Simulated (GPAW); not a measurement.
# TaN: equation of state with RPBE+D3(BJ)

The system is TaN.

```xyz
2
Lattice="3.1273 0.0000 0.0000 1.5636 2.7083 0.0000 1.5636 0.9028 2.5534" Properties=species:S:1:pos:R:3 pbc="T T T"
Ta    3.1273    1.8055    1.2767
N     0.0000    0.0000    0.0000
```

The cell comes from a database or a generator and needn't be the stable form of this composition.

| Item | Value |
| --- | --- |
| Program | GPAW 26.7.0 |
| Task | equation of state |
| Functional | RPBE |
| Dispersion | D3(BJ) |
| Potentials or basis | the program's PAW data sets (release 1.2.1) made for this functional |
| Cutoff | 800 eV |
| Basis | pw |
| k mesh | 8 × 8 × 8 |
| Occupations | fermi-dirac, width 0.05 eV |
| Spin | no spin polarisation |

The equilibrium volume is 9.70 Å³/atom (rough: see the caveat) and the bulk modulus is 448 GPa (rough).

Energy against volume, from the lowest point:
```
volume (Å³/atom)  energy (meV/atom)
          10.164               0.00
          10.381              30.50
          10.597              70.44
          10.813             118.61
          11.030             174.08
          11.246             236.25
          11.462             304.12
```

Run time: 96 s on 1 thread of Arm Neoverse V1, on a shared host, peak memory 0.24 GiB.

Caveat: the minimum lies near or beyond the end of the volumes run. Spin-orbit coupling is left out, which matters for the levels of Ta.
